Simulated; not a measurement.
YbSn3 single point

The input, for the program (plane waves, PAW):

```yaml
crystal:
  lattice:
    - [4.6489104, 0.0, 0.0]
    - [0.0, 9.2978208, 0.0]
    - [0.0, 0.0, 4.6489104]
  atoms:
    - { symbol: Sn, position: [0.0, 0.25, 0.5] }
    - { symbol: Sn, position: [0.0, 0.75, 0.5] }
    - { symbol: Sn, position: [0.5, 0.0, 0.5] }
    - { symbol: Sn, position: [0.5, 0.5, 0.5] }
    - { symbol: Sn, position: [0.5, 0.25, 0.0] }
    - { symbol: Sn, position: [0.5, 0.75, 0.0] }
    - { symbol: Yb, position: [0.0, 0.0, 0.0] }
    - { symbol: Yb, position: [0.0, 0.5, 0.0] }
kpoints:
  mp_grid: { grid: [5, 3, 5], shift: [0, 0, 0] }
  band_path:
    path:
      - [0.0, 0.0, 0.0]
      - [0.0, 1.0, 0.0]
      - [0.5, 1.0, 0.0]
      - [0.0, 0.0, 0.0]
      - [0.5, 1.0, 0.5]
      - [0.0, 1.0, 0.0]
      - [0.5, 1.0, 0.5]
      - [0.5, 1.0, 0.0]
    npoints: 8
magnetization:
  spin_polarized: true
scf:
  occupations: { method: cold, width: 0.0261 }
  lower_state_search: "off"
  max_iter: 200
hamiltonian:
  pseudopotentials: { kind: paw }
  xc: pbe
basis:
  ecutwfc: 420
  fft_grid_basis: typed
output:
  forces: true
  stress: true
  eigenvalues: true
  bader: true
  populations: true
  elf: true
  write_potential: true
  volumetric_format: npy
  dos:
    e_range: [-12, 8]
    de: 0.05
    projected: { site_lists: { Sn: [Sn], Yb: [Yb] } }
checkpoint:
  read: saved_state
```

The run starts from an earlier solution of this cell. The state carries no moments; the state need not be the lowest.

Output (shortened):

```
Yb: projections on atomic orbitals take those of the free atom [Kr 4d10] 4f14 5s2 5p6 5d0 6s2, of charge +0.00 (hamiltonian.pseudopotentials.projection_atoms); the dataset's partial waves leave at most 1.5e-4 of an orbital's norm unspanned inside its sphere
Pseudopotentials: kind: paw
Pseudopotential: Sn, paw, valence charge 14, recommended cutoff 420 eV (normal), Sn.paw
Pseudopotential: Yb, paw, valence charge 24, recommended cutoff 420 eV (normal), Yb.paw
Functional definition: PBE
  exchange = pbe_x(kappa = kappa, mu = beta*pi^2/3)
  correlation = pbe_c(beta = beta)
Crystal: 8 atoms, lattice volume = 200.948 Å³
Basis set: ecut = 420 eV, 3919 PW (Γ), exchange–correlation on 64×128×64 points (8 copies of the dense FFT grid, shifted against one another)
Bands: 80, of which v1, the nominal top of the filled ones, is band 66 counted from 1 (65 counted from 0)
Symmetry: 32 space group operations
Space group: Pm-3m (ITA 221), of the structure as read, at distance tolerance 5.9e-5 Å
k-points: 12 of 75
Initial density: read from a saved state, or passed on in memory by an earlier SCF of this step, an earlier step, the calling program or the single point that the run made first
Functional: x = pbe(κ = 0.804, μ = 0.2195), c = pbe(β = 0.0667)
SCF iter   1: F=—  Δρ=1.19e-3  dr2=1.11e-2  dr2_m=9.67e-7  M=-0.001 μB ∫|m|=0.003 μB
SCF iter   2: F=—  S|Δr|=    0.00e0  Δρ=2.03e-3  dr2=3.47e-2  dr2_m=5.15e-7  M=-0.001 μB ∫|m|=0.002 μB  recentre
SCF iter   3: F=—  S|Δr|=    0.00e0  Δρ=7.22e-4  dr2=4.62e-3  dr2_m=6.19e-7  M=-0.001 μB ∫|m|=0.002 μB
SCF iter   4: F=—  S|Δr|=    0.00e0  Δρ=3.10e-4  dr2=1.25e-3  dr2_m=2.31e-7  M=-0.001 μB ∫|m|=0.002 μB
SCF iter   5: F=—  S|Δr|=    0.00e0  Δρ=5.16e-5  dr2=1.99e-5  dr2_m=1.39e-8  M=-0.001 μB ∫|m|=0.001 μB
SCF iter   6: F=—  S|Δr|=    0.00e0  Δρ=1.14e-4  dr2=8.90e-5  dr2_m=9.78e-9  M=-0.001 μB ∫|m|=0.001 μB
SCF iter   7: F=—  S|Δr|=    0.00e0  Δρ=3.71e-5  dr2=1.04e-5  dr2_m=6.23e-9  M=-0.001 μB ∫|m|=0.001 μB
SCF iter   8: F=—  S|Δr|=    0.00e0  Δρ=2.19e-5  dr2=3.33e-6  dr2_m=3.78e-9  M=-0.000 μB ∫|m|=0.000 μB
SCF iter   9: F=—  S|Δr|=    0.00e0  Δρ=4.54e-6  dr2=1.11e-7  dr2_m=1.40e-9  M=-0.000 μB ∫|m|=0.000 μB
SCF iter  10: F=-63738.4150 eV  S|Δr|=    0.00e0  Δρ=1.64e-6  dr2=1.00e-8  dr2_m=8.39e-10  M=-0.000 μB ∫|m|=0.000 μB
SCF iter  11: F=-63738.4150 eV  S|Δr|=    0.00e0  Δρ=7.62e-7  dr2=7.52e-10  dr2_m=3.91e-10  M=-0.000 μB ∫|m|=0.000 μB
SCF iter  12: F=-63738.4150 eV  S|Δr|=    0.00e0  Δρ=7.32e-7  dr2=3.06e-9  dr2_m=6.11e-11  M=-0.000 μB ∫|m|=0.000 μB
Magnetization: -0.0001 μB (66.0000 up, 66.0000 down)
Absolute magnetization: 0.0001 μB (∫|ρ↑−ρ↓|, with the PAW one-centre terms)
Spin contamination: 0.0000 ħ² per cell (⟨S²⟩ above its minimum at these occupations)
Per-site moments (μB) at R_I (Å): [(-3.955e-6, 1.3560), (-3.955e-6, 1.3560), (-3.663e-6, 1.3560), (-3.663e-6, 1.3560), (-3.955e-6, 1.3560), (-3.955e-6, 1.3560), (-8.586e-6, 1.3560), (-8.586e-6, 1.3560)]
Free energy (F): -63738.4150 eV
Harris-Foulkes:  -63738.4150 eV  (|F-HF|=1.83e-9)
Internal energy: -63738.4148 eV  (E = F + TS)
E sigma→0 (E₀):  -63738.4149 eV
Entropy (-TS):   -0.0002 eV (-0.022 meV/atom)
Fermi energy:    13.0380 eV
--- Per-component energies (eV) ---
  E_band       = -199.8747
  E_kinetic    = 1842.8099
  E_local      = -16617.8222  (includes V_loc(G=0)·N_el)
  E_nonlocal   = 893.0052
  E_hartree    = 8280.4281
  E_xc         = -2630.1858
  E_vxc        = -994.0274  (∫ρ·V_xc dr)
  E_paw        = -39517.6774  (= ΣΔE_a)
  E_vpaw       = -1884.7037  (= ΣTr[D̂ρ^β])
  E_aug_tail   = 0.0000  (compensation charges beyond the density's cutoff)
  E_ewald      = -15988.9726
  E_smearing   = -0.0002  (= −TS)
--- Stress (GPa, compression-positive) ---
        2.6419       0.0000       0.0000
        0.0000       2.6620       0.0000
        0.0000       0.0000       2.6419
  P = ⅓ Tr σ = 2.6486 GPa (26.486 kbar)
```

Origin: a database entry at a rescaled volume. Caveats: f levels without a U or exact exchange are poorly placed.

Timing: the run behind this (8 atoms in its input) took 2 min on one thread (processor not recorded). The program was a development build.
